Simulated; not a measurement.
The system is Sb.

```
Sb
1.0
     4.52770    0.00000    0.00000
     0.00000    4.42110    0.00000
    -1.32052    0.00000    6.36435
Sb
4
Direct
  0.33993 0.25000 0.68367
  0.93664 0.75000 0.76276
  0.06336 0.25000 0.23724
  0.66007 0.75000 0.31633
```

This isn't the form of Sb at room conditions, which is rhombohedral.

Base run:

- Program: an electronic-structure code
- Functional: LDA
- Potentials or basis: all-electron LAPW, scalar-relativistic
- Cutoff: 210 eV (chosen from the basis error)
- Basis error allowed: 0.002 eV/atom
- k mesh: 6 × 6 × 4
- Occupations: fermi-dirac, width 0.05 eV
- Spin: no spin polarisation

Its results: pressure -3.4 GPa; largest force 0.236 eV/Å.

The run is repeated on the same cell with these changes: functional from LDA to r2SCAN. What comes out?

Pressure -0.7 GPa; largest force 0.348 eV/Å.

Wall-clock times with 4 atoms in the input: LDA band structure, 42 s; r2SCAN band structure, 48 s. They ran on 2 threads of AMD EPYC 7R43 (Zen 3). The times give a sense of scale, and aren't a controlled comparison. The hosts were shared, and the program was a development build.
